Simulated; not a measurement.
# Calculated field gradients at the nuclei for Mg₂SnO₄

The cell is a computed structure from the Materials Project (it need not be an observed phase).

Space group Imma (No. 74); a = 6.0441, b = 6.2228, c = 8.6045 Å.

| site | Wyckoff | site symmetry | x | y | z |
| --- | --- | --- | --- | --- | --- |
| Mg1 | 4e | mm2 | 0.5000 | 0.7500 | 0.3618 |
| Mg3 | 4c | .2/m. | 0.7500 | 0.2500 | 0.2500 |
| Sn | 4b | 2/m.. | 0.5000 | 0.0000 | 0.0000 |
| O7 | 8i | .m. | 0.7663 | 0.2500 | 0.4966 |
| O8 | 8h | m.. | 0.0000 | 0.4816 | 0.2641 |

One atom of each set is listed; the run and its k-mesh use a cell of 14 atoms with edges of 6.11, 6.11, 6.11 Å.

All values are calculated (DFT, r2SCAN, plane waves and PAW, scalar-relativistic, 500 eV cutoff, Γ-centred 6×6×6 k-points, Fermi–Dirac smearing 0.02 eV), not measured.

Conventions: |V_zz| ≥ |V_yy| ≥ |V_xx|, η = (V_xx − V_yy)/V_zz, C_Q = eQV_zz/h. ν_Q = 3|C_Q|/[2I(2I − 1)].

²⁵Mg: I = 5/2, Q = 199.4 mb; O-17: I = 5/2, Q = -25.58 mb. Nuclear quadrupole moments: year-2017 set (Pyykkö).

```
site  atoms                          first shell  C_Q (MHz)     η  ν_Q (MHz)
 Mg1      2                   4 O at 1.99–2.02 Å      -2.89  0.77      0.434
 Mg3      2                   6 O at 2.09–2.12 Å       4.32  0.20      0.647
  O7      4  2 Mg at 2.02–2.12 Å, 2 Sn at 2.10 Å       3.09  0.47      0.463
  O8      4  3 Mg at 1.99–2.09 Å, 1 Sn at 2.03 Å      -3.81  0.32      0.571
```

At O8 V_zz points along its one bond to Sn (within 2°).

Sn has no stable isotope with a ground-state quadrupole moment in the table, so these sites are left out.

Without spin–orbit coupling (the program notes it for Sn) the gradients can shift by some per cent, and by up to a factor of two, as the program warns.

Timing: the run behind this (14 atoms in its input) took 38 s (wall time) on one thread of Intel Xeon 6975P-C (Granite Rapids). Launch command: `dft run input.yaml --threads 1 --pin off --max-ram 2560MiB --backend cpu --events-out ev --progress --plain --runs-dir out`. The host was shared, and the program was a development build.
